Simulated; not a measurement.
ZnO with Br replacing O: field gradients at two levels of theory

Cell: a supercell of ZnO (wurtzite type, P6_3mc) built from an entry of the Crystallography Open Database (COD), with the ions relaxed around the defect (PBE).

```
Zn Br O
1.0
     6.49862    0.00000    0.00000
    -4.87396    8.44195    0.00000
     0.00000    0.00000   10.41142
Zn Br O
24 1 23
Direct
  0.14502 0.24232 0.26758
  0.16229 0.22585 0.74033
  0.17792 0.56090 0.24846
  0.16874 0.55724 0.75408
  0.12398 0.83614 0.26919
  0.15946 0.88024 0.73929
  0.72375 0.24802 0.26651
  0.67809 0.22792 0.74084
  0.65714 0.54930 0.24865
  0.66598 0.55550 0.75389
  0.66962 0.89167 0.24755
  0.66620 0.88809 0.75620
  0.33319 0.11070 0.94215
  0.33331 0.10930 0.50218
  0.33200 0.44314 0.99623
  0.33811 0.44985 0.50388
  0.33265 0.77975 0.99830
  0.33960 0.77530 0.50319
  0.83564 0.11437 0.99845
  0.82736 0.10428 0.50376
  0.83382 0.44446 0.99816
  0.83944 0.45224 0.50328
  0.83498 0.77803 0.99924
  0.82225 0.77438 0.50312
  0.32916 0.10359 0.18026
  0.33383 0.11081 0.69431
  0.33074 0.44498 0.18712
  0.33582 0.44842 0.69138
  0.33754 0.77848 0.18882
  0.33820 0.77664 0.69087
  0.83462 0.11432 0.19006
  0.82893 0.10633 0.69062
  0.84405 0.45302 0.18931
  0.83851 0.45052 0.69106
  0.82171 0.77111 0.18978
  0.82527 0.77544 0.69092
  0.16597 0.22336 0.45046
  0.16200 0.22502 0.93132
  0.16787 0.55540 0.43818
  0.16792 0.55692 0.94279
  0.16257 0.88390 0.45070
  0.16036 0.88204 0.93064
  0.67111 0.22520 0.44957
  0.67626 0.22643 0.93208
  0.66573 0.55475 0.43818
  0.66619 0.55506 0.94289
  0.66645 0.88838 0.43699
  0.66865 0.89090 0.94532
```

Atoms are numbered from 1 in the order listed; like atoms form one site, named after its first atom.

First run. The numbers come from a DFT calculation (PBE, plane waves and PAW, scalar-relativistic, 420 eV cutoff, Γ-centred 3×2×2 k-points, Fermi–Dirac smearing 0.01 eV, cell charge +1).

```
site  atom  V_zz (10²¹ V/m²)     η
 Zn1     1              9.49  0.15
 Zn3     3              1.33  0.75
 Zn5     5             11.45  0.06
 Zn7     7              9.65  0.16
Zn11    11              0.68  0.98
Zn13    13             11.14  0.01
Zn19    19              1.22  0.58
  Br    25              2.48  0.83
 O28    28             -0.41  0.78
 O38    38              2.60  0.97
 O40    40             -0.37  0.48
 O41    41              2.37  0.85
 O44    44              2.61  0.96
 O47    47              0.54  0.30
```

Second run. The same atoms and settings, except that the functional is r2SCAN and the cutoff is 500 eV.

Q: Given the first result, estimate the second.

A: 

| site | atom | V_zz | η | change of V_zz |
| --- | --- | --- | --- | --- |
| Zn1 | 1 | 9.72 | 0.16 | +0.23 |
| Zn3 | 3 | 1.33 | 0.77 | 0.00 |
| Zn5 | 5 | 11.70 | 0.06 | +0.25 |
| Zn7 | 7 | 9.89 | 0.16 | +0.24 |
| Zn11 | 11 | -0.69 | 0.99 | – |
| Zn13 | 13 | 11.41 | 0.01 | +0.27 |
| Zn19 | 19 | 1.25 | 0.60 | +0.03 |
| Br | 25 | 2.39 | 0.85 | -0.09 |
| O28 | 28 | -0.40 | 0.71 | +0.01 |
| O38 | 38 | 2.54 | 0.98 | -0.06 |
| O40 | 40 | -0.35 | 0.41 | +0.02 |
| O41 | 41 | 2.31 | 0.86 | -0.06 |
| O44 | 44 | 2.56 | 0.97 | -0.05 |
| O47 | 47 | 0.54 | 0.37 | 0.00 |

The largest change of V_zz along a kept axis is on Zn13, from 11.14 to 11.41. In per cent, |V_zz| changes by 0 to +3 on Zn, -4 on Br, -2 to 0 on O (all sites that start above 0.5, bar those whose gradient vanishes or changes sign or whose main axis turns by over 40°). On Zn11 the largest principal value lies along another axis in the second run, so the two V_zz can't be compared directly. The table leaves out 34 of the 48 sites, with |V_zz| up to 3.69; their tensors move by 0.06 at most along any direction. The statements above cover all sites.

The defect repeats with the cell of 48 atoms, so it feels its images: sites between two images don't show the values beside a lone defect, and zeros or small values of η there can come from the images' arrangement. O and Zn carry a gradient in the pure host already, so the values there aren't the defect's effect alone. The shape of the repeated cell lowers the symmetry of the defect's site from 3m to 1, so η and the spread among like neighbours partly reflect the cell. A uniform background compensates the cell's charge.
For the first run: With a gap of 0.8 eV on this mesh, small gradients can still move by 0.1 × 10²¹ V/m² or more as the k-mesh gets denser. The cell keeps the host's lattice, and with the defect in it the PBE pressure is 9 GPa (in a charged cell this depends on the convention for the mean potential).
For the second run: With these PAW files V_zz is typically within 2 to 3 % of all-electron values, but misses above 10 % occur on Zn.

Timing: of two timed runs behind this (inputs of 48 atoms), the shorter needed 2.3 min of wall time and the longer 5.1 min, on 4 threads of Arm Neoverse V1 or Intel Xeon at 2.8 GHz (Skylake/Cascade Lake). Launch command: `dft run input.yaml --threads 4 --pin off --max-ram 8192MiB --backend cpu --events-out ev --progress --plain --runs-dir out`. The machines were shared, and the program was a development build.
